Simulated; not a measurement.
## HgO in the P3_221 structure: from stress constants e to strain constants d — the program, plane waves and PAW

Space group P3_221 (No. 154), 6 atoms in the cell of the first input below: a = 3.809 Å, b = 3.809 Å, c = 9.013 Å, α = 90.00°, β = 90.00°, γ = 120.00°.

The structure comes from the Materials Project database of computed cells (whether it is a measured phase wasn't checked), relaxed without spin–orbit coupling to zero pressure (pressure 0.0 GPa with this functional, without spin–orbit coupling). Functional: PBE.

Input:

```yaml
crystal:
  lattice:
    - [3.8093143776, 0.0, 0.0]
    - [-1.9046571888, 3.298963022, 0.0]
    - [0.0, 0.0, 9.0128224055]
  atoms:
    - { symbol: Hg, position: [0.7924413817, 0.7924413817, 0.0] }
    - { symbol: Hg, position: [0.2075586183, 0.0, 0.6666666667] }
    - { symbol: Hg, position: [0.0, 0.2075586183, 0.3333333333] }
    - { symbol: O, position: [0.4145221246, 0.4145221246, 0.5] }
    - { symbol: O, position: [0.5854778754, 0.0, 0.1666666667] }
    - { symbol: O, position: [0.0, 0.5854778754, 0.8333333333] }
basis:
  ecutwfc: 420
  ecutrho_ratio: 4
kpoints:
  mp_grid: { grid: [10, 10, 4] }
hamiltonian:
  xc: pbe
scf:
  occupations: { method: fixed }
output:
  forces: true
  stress: true
  eigenvalues: true
  polarization: {}
elastic:
  mode: relaxed_ion
  stencil: two_point
```

```bash
dft run input.yaml --threads 8 --pin off --max-ram 15360MiB --backend cpu --events-out ev --progress --plain --runs-dir out
```

Time: 5.6 min on 8 threads of Arm Neoverse V1, with other jobs on the host, peak memory 1.2 GiB.

Elastic constants with relaxed ions (GPa, engineering shears):

```tsv
	xx	yy	zz	yz	xz	xy
xx	23.9	9.0	7.5	0.5	0.0	0.0
yy	9.0	23.9	7.5	-0.5	0.0	0.0
zz	7.5	7.5	46.6	0.0	0.0	0.0
yz	0.5	-0.5	0.0	6.3	0.0	0.0
xz	0.0	0.0	0.0	0.0	6.3	0.5
xy	0.0	0.0	0.0	0.0	0.5	7.5
```

Proper piezoelectric stress tensor e (C/m²):

|  | xx | yy | zz | yz | xz | xy |
| --- | --- | --- | --- | --- | --- | --- |
| x | 0.108 | -0.108 | 0.000 | 0.003 | 0.000 | 0.000 |
| y | 0.000 | 0.000 | 0.000 | 0.000 | -0.003 | -0.108 |
| z | 0.000 | 0.000 | 0.000 | 0.000 | 0.000 | 0.000 |

Signs follow the polarity of the cell as typed: the inverted crystal has all signs reversed.

Question: Which piezoelectric strain constant d is largest in size (symmetry may tie others with it)?

Answer: d = e C⁻¹ gives d(y; xy) = -14.5 pC/N.

|  | xx | yy | zz | yz | xz | xy |
| --- | --- | --- | --- | --- | --- | --- |
| x | 7.3 | -7.3 | 0.0 | -0.7 | 0.0 | 0.0 |
| y | 0.0 | 0.0 | 0.0 | 0.0 | 0.7 | -14.5 |
| z | 0.0 | 0.0 | 0.0 | 0.0 | 0.0 | 0.0 |

Caveats: no phonons were computed, so distortions that enlarge the cell are untested, and the real phase may be another, perhaps a centrosymmetric one without piezoelectricity; no spin-orbit coupling, which matters for these elements.

The large strain response comes from mechanical softness more than from strong polarization: e reaches only 0.108 C/m² in size, but the xy shear it acts on has a stiffness of just 7.5 GPa. This fits the cinnabar-type structure, in which covalent O–Hg–O links form helical chains along z, held together sideways by much weaker contacts. The chains also explain why zz is the stiffest direction.

The entries 7.3 and -14.5 pC/N are a single independent coefficient, the factor of two coming from the engineering shear convention. The small yz response has the opposite sign in d and e because elastic coupling between yz shear and in-plane strain outweighs the tiny direct term. The zero z row is imposed by the twofold axes perpendicular to the chains.

The cell is wider than that measured for cinnabar-type HgO, probably because PBE underbinds the chains by missing dispersion. The lateral and shear stiffnesses are therefore probably too low, which would tend to exaggerate d unless e changes comparably.
